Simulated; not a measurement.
# Varying the input for AlPt

All trials start from this input:

```yaml
crystal:
  lattice:
    - [3.091546, 0.0, 0.0]
    - [0.0, 3.091546, 0.0]
    - [0.0, 0.0, 3.091546]
  atoms:
    - { symbol: Al, position: [0.0, 0.0, 0.0] }
    - { symbol: Pt, position: [0.5, 0.5, 0.5] }
basis:
  ecutwfc: 420
kpoints:
  mp_grid: { grid: [6, 6, 6] }
hamiltonian:
  xc: pbe
scf:
  occupations: { method: gaussian, width: 0.1 }
output:
  forces: true
  stress: true
  eigenvalues: true
```

Command:

```bash
dft run input.yaml --threads 1 --pin off --max-ram 1331MiB --backend cpu --events-out ev --progress --plain --runs-dir out
```

The run converges in 6 SCF iterations on 20 irreducible k-points: pressure 0.08 GPa, no gap.

These settings were drawn at random to show what each does; none of the numbers is a converged property of the crystal. Each trial's input is given as a difference from the reference's; energies are extrapolated to zero smearing where there is one, and pressure is positive in compression.

Trial 1:

```diff
 basis:
-  ecutwfc: 420
+  ecutwfc: "30 Ry"
+  ecutrho_ratio: 10
 scf:
+  n_extra_bands: 12
```

The run converges in 6 SCF iterations on 20 irreducible k-points: energy 0.25 meV per atom above the reference, pressure 0.08 GPa, no gap. It warns that the cutoff lies under the recommended one, 420 eV for these potentials.

Trial 2:

```diff
 scf:
-  occupations: { method: gaussian, width: 0.1 }
+  occupations: { method: gaussian, width: "0.02 Ry" }
```

The run converges in 6 SCF iterations on 20 irreducible k-points: energy 1.08 meV per atom below the reference, pressure 0.02 GPa, no gap.

Trial 3:

```diff
 basis:
+  precision: f64
 kpoints:
-  mp_grid: { grid: [6, 6, 6] }
+  mp_grid: { grid: [4, 4, 4] }
 scf:
+  max_iter: 30
+  convergence: { dr2_threshold: "1e-4 eV" }
```

The run converges in 6 SCF iterations on 10 irreducible k-points: energy 7.06 meV per atom above the reference, pressure -0.17 GPa, no gap. It warns that the SCF threshold is loose for the forces; that the SCF threshold is loose for the stress.

Trial 4:

```diff
 hamiltonian:
-  xc: pbe
+  xc: blyp
```

The run converges in 6 SCF iterations on 20 irreducible k-points: pressure 7.22 GPa, no gap.

Trial 5:

```diff
 basis:
-  ecutwfc: 420
+  ecutwfc: 500
+  xc_grid: 2
 kpoints:
-  mp_grid: { grid: [6, 6, 6] }
+  mp_grid: { grid: [2, 2, 2], shift: [0.5, 0.5, 0.5] }
 hamiltonian:
-  xc: pbe
+  xc: r2scan
+  hubbard: { sites: [{ species: Pt, l: d, u_eff: 6.0 }], projectors: atomic }
 output:
+  efg: {}
```

The run converges in 7 SCF iterations on 1 irreducible k-point: pressure -12.06 GPa, no gap. It warns that field gradients leave spin–orbit coupling out. Under a U the state reached may not be the lowest.

Trial 6:

```diff
 basis:
-  ecutwfc: 420
+  ecutwfc: 280
```

The run converges in 6 SCF iterations on 20 irreducible k-points: energy 229 meV per atom above the reference, pressure 1.51 GPa, no gap. It warns that the cutoff lies under the recommended one, 420 eV for these potentials.

Wall-clock times with 2 atoms in the input: PBE single point (5 runs), 1.6 to 2.4 s each; BLYP single point, 2.3 s; r2SCAN+U single point, 4 s. They ran on one thread (processor not recorded). Each time covers all that its run computed. The program was a development build.
